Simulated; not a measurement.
**ZrIr3: input and output**

input.yaml

```yaml
crystal:
  lattice:
    - [3.99752976, 0.0, 0.0]
    - [0.0, 3.99752976, 0.0]
    - [0.0, 0.0, 3.99752976]
  atoms:
    - { symbol: Zr, position: [0.0, 0.0, 0.0] }
    - { symbol: Ir, position: [0.0, 0.5, 0.5] }
    - { symbol: Ir, position: [0.5, 0.0, 0.5] }
    - { symbol: Ir, position: [0.5, 0.5, 0.0] }
  symmetry: { tolerance: 0.0003 }
kpoints:
  mp_grid: { grid: [9, 9, 9], shift: [0, 0, 0] }
  band_path:
    path:
      - [0.0, 0.0, 0.0]
      - [0.0, 0.5, 0.0]
      - [0.5, 0.5, 0.0]
      - [0.0, 0.0, 0.0]
      - [0.5, 0.5, 0.5]
      - [0.0, 0.5, 0.0]
    npoints: 10
magnetization:
  spin_polarized: false
scf:
  occupations: { method: methfessel_paxton, width: 0.2848 }
  lower_state_search: "off"
  max_iter: 200
hamiltonian:
  pseudopotentials: { kind: paw }
  xc: pbe
basis:
  ecutwfc: 420
  fft_grid_basis: typed
output:
  forces: true
  stress: true
  eigenvalues: true
  bader: true
  populations: true
  elf: true
  write_potential: true
  volumetric_format: npy
  dos:
    e_range: [-12, 8]
    de: 0.05
    projected: { site_lists: { Ir: [Ir], Zr: [Zr] } }
checkpoint:
  read: saved_state
```

The run starts from an earlier solution of this cell. 

Excerpt of what it printed:

```
Pseudopotentials: kind: paw
Pseudopotential: Zr, paw, valence charge 12, recommended cutoff 420 eV (normal), Zr.paw
Pseudopotential: Ir, paw, valence charge 17, recommended cutoff 420 eV (normal), Ir.paw
Functional definition: PBE
  exchange = pbe_x(kappa = kappa, mu = beta*pi^2/3)
  correlation = pbe_c(beta = beta)
Crystal: 4 atoms, lattice volume = 63.882 Å³
Basis set: ecut = 420 eV, 1237 PW (Γ), exchange–correlation on 54×54×54 points (8 copies of the dense FFT grid, shifted against one another)
Bands: 38, of which v1, the nominal top of the filled ones, is band 32 counted from 1 (31 counted from 0)
Symmetry: 48 space group operations
Space group: Pm-3m (ITA 221), of the structure as read, at distance tolerance 1.2e-3 Å
k-points: 35 of 729
Initial density: read from a saved state, or passed on in memory by an earlier SCF of this step, an earlier step, the calling program or the single point that the run made first
Functional: x = pbe(κ = 0.804, μ = 0.2195), c = pbe(β = 0.0667)
SCF iter   1: F=—  Δρ=3.37e-3  dr2=6.01e-3
SCF iter   2: F=—  S|Δr|=    0.00e0  Δρ=1.81e-3  dr2=1.76e-3
SCF iter   3: F=—  S|Δr|=    0.00e0  Δρ=1.86e-4  dr2=3.03e-5
SCF iter   4: F=—  S|Δr|=    0.00e0  Δρ=4.18e-5  dr2=1.48e-6
SCF iter   5: F=-39992.7005 eV  S|Δr|=    0.00e0  Δρ=7.47e-6  dr2=2.93e-8
Free energy (F): -39992.7005 eV
Harris-Foulkes:  -39992.7005 eV  (|F-HF|=7.79e-9)
Internal energy: -39992.7033 eV  (E = F + TS)
E sigma→0 (E₀):  -39992.7012 eV
Entropy (-TS):   0.0028 eV (0.697 meV/atom)
Fermi energy:    21.4770 eV
--- Stress (GPa, compression-positive) ---
       -4.1470       0.0000       0.0000
        0.0000      -4.1470       0.0000
        0.0000       0.0000      -4.1470
  P = ⅓ Tr σ = -4.1470 GPa (-41.470 kbar)
--- Löwdin populations: 4 sites ---
  site symbol       q [e]
     0     Zr     12.0194
     1     Ir     16.7955
     2     Ir     16.7955
     3     Ir     16.7955
  spilling = 0.0094 (of n_electrons = 63.0000)
--- Bader charges: 4 sites ---
  site symbol  charge [e]  shift [e]
     0     Zr      1.7542     0.0010
     1     Ir     -0.5847     0.0003
     2     Ir     -0.5847     0.0003
     3     Ir     -0.5847     0.0003
```

Origin: a database entry at a rescaled volume. Caveats: wide smearing.

The run behind this (4 atoms in its input) needed 43 s of wall time on one thread (processor not recorded). The program was a development build.
